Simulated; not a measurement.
**TiRu: how the settings move a single-point run**

How sensitive is a single-point run of TiRu to its settings? A reference run comes first, then one run with altered input.

Program: an electronic-structure code. Level of theory: reference: DFT, PBE, PAW with the program's default frozen-core files, scalar-relativistic. These are calculated values, not measurements.

## (1) The system as given

It takes space group Pm-3m (No. 221, cubic). The conventional cell has a = 3.117 Å, b = 3.117 Å, c = 3.117 Å, α = 90.00°, β = 90.00°, γ = 90.00°. Ti (site symmetry m-3m) has 8 Ru at 2.70 Å as nearest neighbours. Around Ru (site symmetry m-3m) lie 8 Ti at 2.70 Å.

As a file:

```xyz
2
Lattice="3.1173 0.0000 0.0000 0.0000 3.1173 0.0000 0.0000 0.0000 3.1173" Properties=species:S:1:pos:R:3 pbc="T T T"
Ti    1.5586    1.5586    1.5586
Ru    0.0000    0.0000    0.0000
```

## (2) Reference

input.yaml

```yaml
crystal:
  lattice:
    - [3.1172876264, 0.0, 0.0]
    - [0.0, 3.1172876264, 0.0]
    - [0.0, 0.0, 3.1172876264]
  atoms:
    - { symbol: Ti, position: [0.5, 0.5, 0.5] }
    - { symbol: Ru, position: [0.0, 0.0, 0.0] }
kpoints:
  mp_grid: { grid: [12, 12, 12] }
scf:
  occupations: { method: fermi_dirac, width: 0.05 }
hamiltonian:
  xc: pbe
  pseudopotentials: { kind: paw }
output:
  forces: true
  stress: true
  eigenvalues: true
  efg: { contact_densities: true }
```

The run is started by

```
$ dft run input.yaml --threads 1 --pin off --max-ram 2048MiB --backend cpu --events-out ev --progress --plain --runs-dir out
```

## (3) Variant: preconditioner local_kerker, ecutrho_ratio 9

Changes to input.yaml since step 2:

```diff
@@ -12,2 +12,3 @@
   occupations: { method: fermi_dirac, width: 0.05 }
+  mixing: { preconditioner: local_kerker }
 hamiltonian:
@@ -20 +21,3 @@
   efg: { contact_densities: true }
+basis:
+  ecutrho_ratio: 9
```

Q: Predict the outcome of this session. Wanted: for each run, ending; energy change; pressure; gap; force.

The runs gave:

| run | ending | energy change | pressure (GPa) | gap (eV) | force (eV/Å) | cycles | time |
| --- | --- | --- | --- | --- | --- | --- | --- |
| reference | converged | 0 | -6.9 | 0.00 | 0.00 | 6 | 4.5 s |
| 1: preconditioner local_kerker, ecutrho_ratio 9 | converged | 0.0 meV/atom | -6.9 | 0.00 | 0.00 | 6 | 4.4 s |

Residual by cycle in the longest SCF loop of each run; runs are numbered as in the table. The quantity is the density residual dr2, in eV.

```
cycle  reference    run 1
    1    0.00409  0.00409
    2     4.3e-4  0.00462
    3     3.4e-5   4.1e-5
    4     4.1e-7   1.7e-6
    5     2.9e-8   1.1e-7
    6    1.3e-10   2.4e-8
```

What this shows: Changing the mixing and numerical grids hardly moves the energy: 0.0 meV/atom.

Cost: of two timed runs behind this (inputs of 2 atoms), the shorter needed 4.4 s of wall time and the longer 4.5 s, on one thread of Arm Neoverse V1. The hosts were shared, and the program was a development build.
